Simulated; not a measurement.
An input and the part of its output that reports the observables at the nuclei.

The start is a structure deposited in the COD.

```yaml
crystal:
  lattice:
    - [6.215, 0.0, 0.0]
    - [-3.1075, 5.3823478845, 0.0]
    - [0.0, 0.0, 15.534]
  atoms:
    - { symbol: Ba, position: [0.8971, 0.6667, 0.25] }
    - { symbol: Ba, position: [0.3333, 0.2304, 0.5833333333] }
    - { symbol: Ba, position: [0.7696, 0.1029, 0.9166666667] }
    - { symbol: Cu, position: [0.2587, 0.2558, 0.3394] }
    - { symbol: Cu, position: [0.7442, 0.0029, 0.6727333333] }
    - { symbol: Cu, position: [0.9971, 0.7413, 0.0060666667] }
    - { symbol: Cu, position: [0.6667, 0.075, 0.1597] }
    - { symbol: Cu, position: [0.925, 0.5917, 0.4930333333] }
    - { symbol: Cu, position: [0.4083, 0.3333, 0.8263666667] }
    - { symbol: Ge, position: [0.3333, 0.3807, 0.0824] }
    - { symbol: Ge, position: [0.6193, 0.9526, 0.4157333333] }
    - { symbol: Ge, position: [0.0474, 0.6667, 0.7490666667] }
    - { symbol: S, position: [0.0035, 0.4292, 0.0884] }
    - { symbol: S, position: [0.5708, 0.5743, 0.4217333333] }
    - { symbol: S, position: [0.4257, 0.9965, 0.7550666667] }
    - { symbol: S, position: [0.6639, 0.7598, 0.0816] }
    - { symbol: S, position: [0.2402, 0.9041, 0.4149333333] }
    - { symbol: S, position: [0.0959, 0.3361, 0.7482666667] }
    - { symbol: S, position: [0.3703, 0.187, 0.1983] }
    - { symbol: S, position: [0.813, 0.1833, 0.5316333333] }
    - { symbol: S, position: [0.8167, 0.6297, 0.8649666667] }
    - { symbol: S, position: [0.8532, 0.1486, 0.3059] }
    - { symbol: S, position: [0.8514, 0.7046, 0.6392333333] }
    - { symbol: S, position: [0.2954, 0.1468, 0.9725666667] }
kpoints:
  mp_grid: { grid: [5, 5, 2] }
scf:
  occupations: { method: fermi_dirac, width: 0.02 }
hamiltonian:
  xc: pbe
  pseudopotentials: { kind: paw }
output:
  forces: true
  stress: true
  populations: true
  efg:
    quadrupole_moments_barn: { Ba: 0.236, Cu: -0.22, Ge: -0.196, S: -0.0694 }
    contact_densities: true
relax:
  f_tol: 0.02
  max_steps: 60
```

```sh
dft run input.yaml --threads 1 --pin off --max-ram 3072MiB --backend cpu --events-out ev --progress --plain --runs-dir out
```

The run relaxes the ions first, and the block belongs to the relaxed positions.

Of the output, the block on the nuclei alone is shown; the set-up, the SCF iterations, energies, forces and stress are cut. One atom of each set with nearly equal values is shown.

```
--- PAW observables at the nuclei: V_zz in 10²¹ V/m², potentials from the cell's mean, atoms counted from 1 ---
  atom   1  Ba V_zz =    +7.301028   η = 0.3789   by run symmetry: allowed   C_q = +41.6630 MHz
            electrostatic potential = -9622.164777 V   contact ρ = 2065458.636002 e/Å³
  atom   4  Cu V_zz =    -1.636700   η = 0.4079   by run symmetry: allowed   C_q = +8.7066 MHz
            electrostatic potential = -3755.349118 V   contact ρ = 147547.843732 e/Å³
  atom  10  Ge V_zz =    +1.644866   η = 0.6491   by run symmetry: allowed   C_q = -7.7954 MHz
            electrostatic potential = -4320.189647 V   contact ρ = 210247.870896 e/Å³
  atom  13  S  V_zz =   +12.920811   η = 0.8358   by run symmetry: allowed   C_q = -21.6822 MHz
            electrostatic potential = -1634.006146 V   contact ρ = 19766.704050 e/Å³
  atom  19  S  V_zz =   +13.364779   η = 0.7374   by run symmetry: allowed   C_q = -22.4272 MHz
            electrostatic potential = -1634.057428 V   contact ρ = 19767.262326 e/Å³
```

The relaxation (5 steps) took 6.4 min of wall time (6.4 min of CPU time) and 1.6 GiB at its peak, on 1 thread of Intel Xeon Platinum 8259CL CPU @ 2.50GHz (Skylake/Cascade Lake) (x86_64; 32 cores open to the job, memory cap 3.0 GiB, no GPU), a shared host with a load of 0.6 a core.

Without spin–orbit coupling (the program notes it for Ba) the gradients can shift by some per cent, and by up to a factor of two, as the program warns.
